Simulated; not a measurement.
YSb:

```
CELL_PARAMETERS angstrom
0.00000 3.09500 3.09500
3.09500 0.00000 3.09500
3.09500 3.09500 0.00000
ATOMIC_POSITIONS crystal
Sb 0.00000 0.00000 0.00000
Y 0.50000 0.50000 0.50000
```

| Property | Result |
| --- | --- |
| Program | unnamed code |
| Task | relaxation of cell and atoms |
| Functional | revPBE |
| Potentials or basis | built-in PAW |
| Cutoff | 420 eV (not typed: the program's choice for these potentials) |
| k mesh | 8 × 8 × 8 |
| Occupations | fermi-dirac, width 0.05 eV |
| Spin | no spin polarisation |

At the start: volume 29.65 Å³/atom.

Where does the relaxation end?

It ends after 4 steps and the volume is 30.50 Å³/atom (+2.9 %); space group Fm-3m (No. 225, to 0.05 Å).

The path:
```csv
step,energy change (eV),largest force (eV/Å),volume (Å³)
1,0.0000,0.0000,59.29
2,-0.0039,0.0000,62.17
3,-0.0082,0.0000,61.00
4,-0.0084,0.0000,61.00
```

Final structure:
```xyz
2
Lattice="0.0000 3.1244 3.1244 3.1244 0.0000 3.1244 3.1244 3.1244 0.0000" Properties=species:S:1:pos:R:3 pbc="T T T"
Sb    0.0000    0.0000    0.0000
Y     3.1244    3.1244    3.1244
```

Caveat: the plane-wave basis is chosen anew once the cell has moved, so the energies of steps on either side of that aren't comparable; the PAW data sets come from PBE, with cores solved anew for the run's functional, which leaves a small shift of forces and pressure.

Timing: the revPBE cell relaxation behind this (2 atoms in its input) took 3.2 s of wall time on 2 threads of Arm Neoverse V2, with a peak memory of 0.34 GiB. Launch command: `dft run input.yaml --threads 2 --pin off --max-ram 5632MiB --backend cpu --events-out ev --progress --plain --runs-dir out`. The host was shared, and the program was a development build.
